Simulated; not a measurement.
A crystal relaxed with r2SCAN in a PAW code has space group P6_3/mmc (No. 194) and a = 4.437 Å, c = 6.003 Å.

```
atom  site       x       y       z
  Xx    2c  0.6667  0.3333  0.7500
   H    2d  0.3333  0.6667  0.7500
   H    2a  0.0000  0.0000  0.5000
```

r2SCAN gives an indirect gap of 2.28 eV, from Γ to H; the least direct gap is 3.30 eV at Γ–A (0.50 of the way from Γ). HSE06 gives an indirect gap of 2.66 eV, from Γ to H; the least direct gap is 3.74 eV at Γ–A (0.50 of the way from Γ). With PBE the valence top lies at Γ and the conduction bottom at H, 1.80 eV higher; the smallest vertical gap, at Γ–A (0.50 of the way from Γ), is 2.83 eV. Meshes: r2SCAN 6×6×4, HSE06 6×6×4, PBE 6×6×4. r2SCAN's ε∞ is 4.7 along x and y, 4.2 along z.

Problem. Which element is Xx?
A. Ca
B. Ba
C. Mg
D. Be

Solution. B. Xx is Ba: a 6-atom cell of BaH2 (P6_3/mmc) from a materials database. Around Ba lie 11 H at 2.56–3.00 Å; around H lie 5 Ba at 2.56–3.00 Å and 6 H at 2.97 Å; around H lie 6 Ba at 2.97 Å and 8 H at 2.97–3.00 Å.

Spin-unpolarised throughout; all numbers are computed.

The runs are scalar-relativistic, without spin-orbit coupling.

The meshes of the hybrids are coarse, so their gaps aren't converged to the digits shown.

Cost: 8 timed runs behind this (inputs of 6 atoms) took 4.7 s to 6.9 min of wall time each (median 19 s), on 4 threads of Intel Xeon at 2.5 GHz (Skylake/Cascade Lake). For example: PBE band structure, 9.1 s; r2SCAN single point, 13 s; r2SCAN relaxation, 24 s; HSE06 single point, 6.9 min. Each time covers all that its run computed. The hosts were shared with other jobs. The program was a development build.
